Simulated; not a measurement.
## InBi: equation of state with LDA

InBi:

```
CELL_PARAMETERS angstrom
4.95890 0.00000 0.00000
0.00000 4.95890 0.00000
0.00000 0.00000 4.83960
ATOMIC_POSITIONS crystal
Bi 0.50000 0.00000 0.60820
Bi 0.00000 0.50000 0.39180
In 0.50000 0.50000 0.00000
In 0.00000 0.00000 0.00000
```

| Property | Result |
| --- | --- |
| Program | unnamed code |
| Task | equation of state |
| Functional | LDA |
| Potentials or basis | built-in PAW |
| Cutoff | 420 eV |
| Density cutoff | 1680 eV |
| k mesh | 6 × 6 × 6 |
| Occupations | fermi-dirac, width 0.05 eV |
| Spin | spin-orbit coupling, no magnetisation |

* Equilibrium volume: 28.82 Å³/atom
* Bulk modulus at fixed shape and positions: 49 GPa
* Pressure derivative of the bulk modulus: 5.2

Energy against volume, from the lowest point:
```tsv
volume (Å³/atom)	energy (meV/atom)
27.967	3.76
28.562	0.00
29.157	0.20
29.752	3.89
30.347	10.65
30.942	20.11
31.537	31.94
```

All runs of the series together: 4.3 min on 2 threads of Arm Neoverse V1 (shared host).

Caveat: the cell was scaled at fixed shape and fractional positions, which overstates the stiffness of a crystal with free parameters, most of all of layers and chains.
